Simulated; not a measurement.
The system is Ta2O5.

```
CELL_PARAMETERS angstrom
3.84141 0.00000 0.00000
0.00000 3.86272 0.00000
-1.81894 0.00000 6.52896
ATOMIC_POSITIONS crystal
Ta 0.35047 0.00000 0.20869
Ta 0.64953 0.00000 0.79131
O 0.50000 0.00000 0.50000
O 0.81024 0.00000 0.12938
O 0.18976 0.00000 0.87062
O 0.33788 0.50000 0.20167
O 0.66212 0.50000 0.79833
```

The cell comes from a database or a generator and needn't be the stable form of this composition.

| Item | Value |
| --- | --- |
| Program | unnamed code |
| Task | relaxation of cell and atoms |
| Functional | PBE |
| Potentials or basis | built-in PAW |
| Cutoff | 420 eV (not typed: the program's choice for these potentials) |
| k mesh | 5 × 5 × 3 |
| Occupations | fermi-dirac, width 0.05 eV |
| Spin | no spin polarisation |

At the start: volume 13.84 Å³/atom.

Problem. Where does the relaxation end?

Solution. It ends after 7 steps and the volume is 14.10 Å³/atom (+1.9 %); space group Cmmm (No. 65, to 0.05 Å).

The path:
| step | energy change (eV) | largest force (eV/Å) | volume (Å³) |
| --- | --- | --- | --- |
| 1 | 0.0000 | 0.0614 | 96.88 |
| 2 | -0.0147 | 0.0335 | 98.88 |
| 3 | -0.0163 | 0.0141 | 98.65 |
| 4 | -0.0165 | 0.0055 | 98.64 |
| 5 | -0.0243 | 0.0057 | 98.64 |
| 6 | -0.0241 | 0.0013 | 98.70 |
| 7 | -0.0244 | 0.0014 | 98.70 |

Final structure:
```
Ta O
1.0
     3.86568    0.00000   -0.02200
     0.00000    3.88562    0.00000
    -1.86783    0.00000    6.58194
Ta O
2 5
Direct
  0.35395 0.00000 0.20900
  0.64605 0.00000 0.79100
  0.50000 0.00000 0.50000
  0.81383 0.00000 0.12997
  0.18617 0.00000 0.87003
  0.34779 0.50000 0.20290
  0.65221 0.50000 0.79710
```

Caveat: the plane-wave basis is chosen anew once the cell has moved, so the energies of steps on either side of that aren't comparable; the pressure holds a Pulay correction of +0.6 GPa for the finite cutoff.

A run of the PBE cell relaxation behind this (7 atoms in its input) took 10 s of wall time on 4 threads of Arm Neoverse V1, with a peak memory of 0.44 GiB. Launch command: `dft run input.yaml --threads 4 --pin off --max-ram 11264MiB --backend cpu --events-out ev --progress --plain --runs-dir out`. The host was shared, and the program was a development build.
